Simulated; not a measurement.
Cell and atoms are relaxed with the symmetry kept. Start:

```cif
data_structure
_symmetry_space_group_name_H-M 'P-3m1'
_symmetry_Int_Tables_number 164
_cell_length_a 4.3910
_cell_length_b 4.3910
_cell_length_c 7.1840
_cell_angle_alpha 90.000
_cell_angle_beta 90.000
_cell_angle_gamma 120.000
_cell_volume 119.96
loop_
_atom_site_label
_atom_site_type_symbol
_atom_site_symmetry_multiplicity
_atom_site_Wyckoff_symbol
_atom_site_fract_x
_atom_site_fract_y
_atom_site_fract_z
_atom_site_occupancy
Ca1 Ca 1 a 0.00000 0.00000 0.00000 1
Cd1 Cd 2 d 0.33333 0.66667 0.63310 1
As1 As 2 d 0.33333 0.66667 0.23820 1
```

All numbers below come from DFT PBE, scalar-relativistic, plane waves, PAW.

Cutoff 420 eV; k points 12×12×6 on the computed 5-atom cell (Γ-centred); Gaussian smearing, width 0.01 eV; no spin polarisation.

Q: What does it relax to?

A: The volume goes up by 0.76 Å³/atom to 24.75 Å³/atom, and the energy falls by 5.6 meV/atom. Final structure:
```yaml
crystal:
  lattice:
    - [4.44604, 0.00000, 0.00000]
    - [-2.22302, 3.85038, 0.00000]
    - [0.00000, 0.00000, 7.22843]
  atoms:
    - { symbol: Ca, position: [0.00000, 0.00000, 0.00000] }
    - { symbol: Cd, position: [0.33333, 0.66667, 0.63424] }
    - { symbol: Cd, position: [0.66667, 0.33333, 0.36576] }
    - { symbol: As, position: [0.33333, 0.66667, 0.23551] }
    - { symbol: As, position: [0.66667, 0.33333, 0.76449] }
```

Cost: a run of the PBE cell relaxation behind this (5 atoms in its input) took 7.6 min on one thread of Intel Xeon at 2.5 GHz (Skylake/Cascade Lake), with a peak memory of 0.71 GiB. The command was `dft run input.yaml --threads 1 --pin off --max-ram 2560MiB --backend cpu --events-out ev --progress --plain --runs-dir out`. The host was shared, and the program was a development build.
